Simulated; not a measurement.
# KNiF3: strain energy, fitted

KNiF3, Pm-3m, a = 4.080 Å. The structure is a Materials Project entry; whether it is the stable form wasn't checked. The program: PBE, PAW, 420 eV, Γ-centred 8×8×8 mesh on 5 atoms, Gaussian smearing 0.02 eV; collinear spin, largest moment 1.7 μB. Series: shear of c along a, cell held, atoms fixed by symmetry; x is the strain in per cent (engineering shear). y is the free energy over the unstrained cell, V0 = 13.584 Å³/atom. Symmetry makes y even in x.

| x (%) | y (meV/atom) |
| --- | --- |
| 0.0 | 0.00 |
| 1.5 | ? |
| 3.0 | 1.23 |
| 4.5 | 2.81 |
| 6.0 | 5.00 |
| 9.0 | 11.33 |

Task: Fit y = c2 x² + c4 x⁴ to the other rows, turn c2 into a modulus, and predict the missing energy.

Result: Least squares on the rows shown. y = 0.1380 x² + 2.293×10⁻⁵ x⁴. In eV per unit strain² c2 is 1.380; this is the shear stiffness (E = ½ C V0 γ²): 2 × 1.380 × 160.2 / (13.584) = 33 GPa. At x = 1.5 the fit asked for gives 0.31 meV/atom. The run gave 0.31 meV/atom, the same to the digits shown.

The cell holds one magnetic atom, so it can only be ferromagnetic; an antiferromagnetic order may lie lower.

Symmetry holds off the tilts and polar distortions that many cubic perovskites undergo.

Cost: 6 runs of about 4.4 core-minutes in all, on Intel Xeon 6975P-C (Granite Rapids) (shared hosts).